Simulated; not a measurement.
BiBrO:

```
Bi Br O
1.0
     3.91600    0.00000    0.00000
     0.00000    3.91600    0.00000
     0.00000    0.00000    8.07700
Bi Br O
2 2 2
Direct
  0.50000 0.00000 0.84600
  0.00000 0.50000 0.15400
  0.50000 0.00000 0.34700
  0.00000 0.50000 0.65300
  0.50000 0.50000 0.00000
  0.00000 0.00000 0.00000
```

* Program: an electronic-structure code
* Task: single point
* Functional: PBE
* Potentials or basis: built-in PAW
* Cutoff: 420 eV (not typed: the program's choice for these potentials)
* k mesh: 7 × 7 × 4
* Occupations: fermi-dirac, width 0.05 eV
* Spin: no spin polarisation

On this cell: pressure 4.0 GPa; largest force 0.409 eV/Å; band gap on the k mesh 2.18 eV, indirect (least direct gap 2.37 eV).

The same run follows on a disturbed copy (atoms moved at random, drawn with an rms of 0.05 Å):

```
Bi Br O
1.0
     3.91600    0.00000    0.00000
     0.00000    3.91600    0.00000
     0.00000    0.00000    8.07700
Bi Br O
2 2 2
Direct
  0.49895 0.99835 0.83958
  0.00931 0.50260 0.14946
  0.51307 0.99770 0.34601
  0.00121 0.49586 0.65251
  0.50133 0.50282 0.99471
  0.01812 0.00391 0.99955
```

Problem. What changes?

Solution. The energy moves by +3.7 meV/atom; pressure 3.9 GPa; largest force 0.521 eV/Å; band gap on the k mesh 2.17 eV, indirect (least direct gap 2.38 eV).

Forces in eV/Å, atoms in the order of the input:
```
Bi   0.128  0.061 -0.096
Bi  -0.050  0.007  0.489
Br  -0.068  0.030 -0.036
Br   0.100  0.048 -0.075
O    0.320 -0.057 -0.002
O   -0.430 -0.089 -0.280
```

Stress tensor (GPa, compression positive):
```
 3.76 -0.01 -0.75
-0.01  4.22 -0.14
-0.75 -0.14  3.67
```

Caveats: odd divisions of the mesh miss points on the zone boundary, where band edges often lie, so the gap on the mesh can be too wide; spin-orbit coupling is left out, which as a rule narrows the gap of such compounds by several tenths of an eV.

A k mesh can miss the band edges.

Of two timed runs behind this (PBE single point; inputs of 6 atoms), the shorter took 4.5 s of wall time and the longer 16 s, on 2 threads of Arm Neoverse V2. Launch command: `dft run input.yaml --threads 2 --pin off --max-ram 5120MiB --backend cpu --events-out ev --progress --plain --runs-dir out`. The hosts were shared, so the times are rough. The program was a development build.
